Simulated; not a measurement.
FePt3: computed properties

Method: DFT r2SCAN, scalar-relativistic, plane waves, PAW.

Cutoff 500 eV; k points 12×12×12 on the computed 4-atom cell (Γ-centred); Gaussian smearing, width 0.10 eV; collinear spin from starting moments 3.92 0.49 0.49 0.49 μB.

The structure is relaxed at this level of theory with its symmetry kept. Whether it is the stable form of this composition wasn't checked.

```xyz
4
Lattice="3.8892 0.0000 0.0000 0.0000 3.8892 0.0000 0.0000 0.0000 3.8892" Properties=species:S:1:pos:R:3 pbc="T T T"
Fe    0.0000    0.0000    0.0000
Pt    0.0000    1.9446    1.9446
Pt    1.9446    0.0000    1.9446
Pt    1.9446    1.9446    0.0000
```

Q: Formation energy from the elements' standard states (uncorrected)?

A: -0.288 eV/atom.

Q: Density of states at the Fermi level?

A: 2.63 states/eV per cell.

Q: Löwdin character within 0.5 eV of the Fermi level?

A: Pt 5d 51 %, Fe 3d 39 %.

Q: Bulk modulus?

A: 245 GPa.

Q: Its pressure derivative?

A: 5.1.

Q: Bader charges (e)?

A: Fe (1 in the cell) 1.05, Pt (3 in the cell) -0.35.

Q: Total moment?

A: 4.75 μB per cell.

Q: Site moments (μB; atoms counted from 1 over the whole cell)?

A: Fe (atom 1) 3.57, Pt (atom 2) 0.44, Pt (atom 3) 0.44, Pt (atom 4) 0.44.

The state reached may not be the lowest one. Spin-orbit coupling is left out, which matters for the bands of heavy elements.

Only this magnetic start was tried.

Cost: 6 runs of about 13 core-minutes in all, on Intel Xeon 6975P-C (Granite Rapids) (shared hosts).